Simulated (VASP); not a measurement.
The system is CSO.

```xyz
3
Lattice="3.2940 1.9018 2.0235 -3.2940 1.9018 2.0235 0.0000 -3.8036 2.0235" Properties=species:S:1:pos:R:3 pbc="T T T"
S     0.0000    0.0000    3.2842
O     0.0000    0.0000    6.0189
C     0.0000    0.0000    4.8425
```

The cell comes from a database or a generator and needn't be the stable form of this composition.

Base run:

- Program: VASP 6.6.1
- Functional: PBE0
- Potentials or basis: VASP PAW PBE potentials, release 64 (S, O, C)
- Cutoff: 520 eV
- k mesh: 4 × 4 × 4
- Occupations: gaussian, width 0.02 eV
- Spin: no spin polarisation

Its results: band gap on the k mesh 7.04 eV, indirect (least direct gap 7.19 eV); pressure -1.9 GPa; largest force 1.562 eV/Å.

The run is repeated on the same cell with these changes: functional from PBE0 to HSE03. What comes out?

Band gap on the k mesh 6.01 eV, indirect (least direct gap 6.15 eV); pressure -1.8 GPa; largest force 1.481 eV/Å.

Caveats: the standard files for N, O and F lose accuracy on very short bonds; the PAW data sets were made with another functional, which shifts forces and pressure a little.

A k mesh can miss the band edges.

Wall times with 3 atoms in the input: PBE0 band structure, 3.6 min; HSE03 band structure, 3.7 min. They ran on 4 MPI ranks of AMD EPYC 9R45 (Zen 5). Launch command: `mpirun -np 4 vasp_std > vasp.out`. The times give a sense of scale, and aren't a controlled comparison. The hosts were shared with other jobs.
